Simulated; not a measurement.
Input and command of a calculation (plane waves; scalar-relativistic PAW potentials unless the input names others):

```yaml
crystal:
  lattice:
    - [3.0303915928, 0.0, 0.0]
    - [0.0, 3.0303915928, 0.0]
    - [0.0, 0.0, 2.9711541672]
  atoms:
    - { symbol: Ti, position: [0.5, 0.5, 0.5], spin: 2.0 }
    - { symbol: Ni, position: [0.0, 0.0, 0.0] }
basis:
  ecutwfc: 420
kpoints:
  mp_grid: { grid: [16, 16, 12] }
hamiltonian:
  xc: pbe
  dispersion: d3bj
scf:
  occupations: { method: gaussian, width: 0.1 }
  max_iter: 80
output:
  forces: true
  eigenvalues: true
  stress: true
relax:
  adjacent_minimum: "off"
  f_tol: 0.005
  max_steps: 50
  cell: { stress_tol: 0.05 }
```

```bash
dft run input.yaml --threads 1 --pin off --max-ram 2560MiB --backend cpu --events-out ev --progress --plain --runs-dir out
```

Q: What will the program do with this input?

A: The program refuses it, because of a moment without spin polarisation (crystal.atoms[0].spin: not typed → 2.0). Without that key it is accepted.

Abridged log:
```
Error: inconsistent input (magnetization.spin_polarized): false but per-atom `spin:`, `per_species`, `initial_magnetization`, `magnetic_field`, or `spin_locking` is set
```